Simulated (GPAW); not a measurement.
The system is Mo2SeS3.

```
Mo Se S
1.0
     3.21728    0.00000    0.00000
    -1.60864    2.78625    0.00000
     0.00000    0.00000   13.09157
Mo Se S
2 1 3
Direct
  0.00000 0.00000 0.25673
  0.33333 0.66667 0.74772
  0.33333 0.66667 0.12667
  0.33333 0.66667 0.37353
  0.00000 0.00000 0.62992
  0.00000 0.00000 0.86545
```

The cell comes from a database or a generator and needn't be the stable form of this composition.

* Program: GPAW 26.7.0
* Task: single point
* Functional: PBEsol
* Potentials or basis: PAW data sets generated in the run's folder for this functional
* Cutoff: 600 eV
* Basis: pw
* k mesh: 10 × 10 × 2
* Occupations: fermi-dirac, width 0.05 eV
* Spin: no spin polarisation

On this cell: pressure -3.2 GPa; largest force 0.157 eV/Å; band gap on the k mesh 0.93 eV, indirect (least direct gap 1.42 eV).

The same run follows on a disturbed copy (atoms moved at random, drawn with an rms of 0.05 Å):

```
Mo Se S
1.0
     3.21728    0.00000    0.00000
    -1.60864    2.78625    0.00000
     0.00000    0.00000   13.09157
Mo Se S
2 1 3
Direct
  0.01961 0.01155 0.25786
  0.31648 0.64936 0.75124
  0.34612 0.68070 0.12661
  0.32545 0.66819 0.37438
  0.99023 0.00211 0.62874
  0.00287 0.99688 0.86640
```

Task: What does the disturbed cell give?

Result: The energy moves by +17.0 meV/atom; pressure -3.8 GPa; largest force 1.624 eV/Å; band gap on the k mesh 0.97 eV, indirect (least direct gap 1.42 eV).

Forces in eV/Å, atoms in the order of the input:
```
Mo  -0.922 -0.205 -0.270
Mo   0.344  0.858 -1.335
Se   0.246 -0.039  0.333
S    0.672  0.239 -0.064
S    0.041 -0.453  0.984
S   -0.381 -0.400  0.351
```

Stress tensor (GPa, compression positive):
```
-4.71 -0.64 -0.05
-0.64 -3.84  0.74
-0.05  0.74 -2.93
```

Caveats: this functional lacks dispersion, which binds the layers, so the pressure and a relaxed spacing across them are unreliable (some runs).

A k mesh can miss the band edges.

Cost: of two timed runs behind this (PBEsol single point; inputs of 6 atoms), the shorter took 1.7 min of wall time and the longer 6.3 min, on one thread of Arm Neoverse V2. The hosts were shared, so the times are rough.
